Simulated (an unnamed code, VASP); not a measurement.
**One calculation of GaN, two programs**

File INCAR:

```
PREC = Accurate
ENCUT = 520
EDIFF = 1E-6
ISMEAR = 0
SIGMA = 0.02
LREAL = False
LASPH = True
NELM = 100
ALGO = Fast
ISIF = 2
LWAVE = False
LCHARG = True
GGA = PS
LELF = True
LVHAR = True
NBANDS = 16
```

File KPOINTS:

```
Automatic mesh
0
Gamma
  10 10 10
```

POSCAR

```
GaN
1.0
    0.0000000000      2.2535006075      2.2535006075
    2.2535006075      0.0000000000      2.2535006075
    2.2535006075      2.2535006075      0.0000000000
Ga N
1 1
Direct
    0.0000000000      0.0000000000      0.0000000000
    0.7605236271      0.7665586820      0.7793476735
```

Input for the unnamed code:

```yaml
crystal:
  lattice:
    - [0.0, 2.2535006075, 2.2535006075]
    - [2.2535006075, 0.0, 2.2535006075]
    - [2.2535006075, 2.2535006075, 0.0]
  atoms:
    - { symbol: Ga, position: [0.0, 0.0, 0.0] }
    - { symbol: "N", position: [0.7605236271, 0.766558682, 0.7793476735] }
basis:
  ecutwfc: 420
kpoints:
  mp_grid: { grid: [10, 10, 10] }
hamiltonian:
  xc: pbesol
scf:
  occupations: { method: gaussian, width: 0.02 }
output:
  forces: true
  stress: true
  eigenvalues: true
```

Change from the starting cell: one atom moved.

Alike in both runs: task single point; functional PBEsol; k mesh 10 × 10 × 10; occupations gaussian, width 0.02 eV; no spin polarisation.

```csv
,VASP,unnamed code
version,VASP 6.6.1,unnamed code
potentials or method,"VASP PAW PBE potentials, release 64 (Ga_d, N)","scalar-relativistic, plane waves, PAW"
plane-wave cutoff (eV),520,420
valence electrons in the cell,18,18
```

```tsv
	VASP	unnamed code	unnamed code less VASP
gap on the k mesh at the Fermi level (eV)	1.50	1.48	-0.015
least direct gap on the mesh (eV)	1.50	1.48	-0.015
pressure (GPa)	1.5	1.7	+0.21
largest component of the traceless stress (GPa)	7.58	7.79	+0.208
rms of the force components (eV/Å)	1.460	1.484	+0.0241
```

Atom by atom the forces differ by 0.024 eV/Å (rms over components).

Caveats: the PAW data sets were made with another functional, which shifts forces and pressure a little (VASP).
